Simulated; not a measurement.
## LiPb under changes of volume

One of the cells (21.844 Å³/atom); the others are scaled copies at fixed shape and fractional positions:

```
Pb Li
1.0
     3.52200    0.00000    0.00000
     0.00000    3.52200    0.00000
     0.00000    0.00000    3.52200
Pb Li
1 1
Direct
  0.00000 0.00000 0.00000
  0.50000 0.50000 0.50000
```

* Program: an electronic-structure code
* Functional: RPBE
* Potentials or basis: all-electron LAPW, scalar-relativistic
* Cutoff: 152 eV (chosen from the basis error)
* Basis error allowed: 0.001 eV/atom
* k mesh: 8 × 8 × 8
* Occupations: fermi-dirac, width 0.02 eV
* Spin: no spin polarisation

```tsv
volume (Å³/atom)	energy over the lowest point (meV/atom)	pressure (GPa)
20.534	49.99	5.7
20.971	35.73	4.7
21.407	24.13	3.8
21.844	?	?
22.281	8.08	2.2
22.718	3.14	1.5
23.155	0.00	0.8
```

What does the run at 21.844 Å³/atom give?

Energy over the lowest point 15.00 meV/atom; pressure 2.9 GPa.

Worked out: A Birch-Murnaghan fit of order 3 (a polynomial in V^(-2/3)) to the other rows has its minimum at 23.82 Å³/atom, just outside them, with B0 = V·E''(V) = 28 GPa and B' = 4.4. It gives 15.01 meV/atom at 21.844 Å³/atom, against the run's 15.00, and -dE/dV = 2.9 GPa, against 2.9.

Energies are extrapolated to zero smearing.

Timing: 7 timed runs behind this (RPBE single point; inputs of 2 atoms) took 6 to 6.5 s of wall time each (median 6.1 s), on one thread of Arm Neoverse V1. Launch command: `dft run input.yaml --threads 1 --pin off --max-ram 3072MiB --backend cpu --events-out ev --progress --plain --runs-dir out`. The hosts were shared with other jobs. The program was a development build.
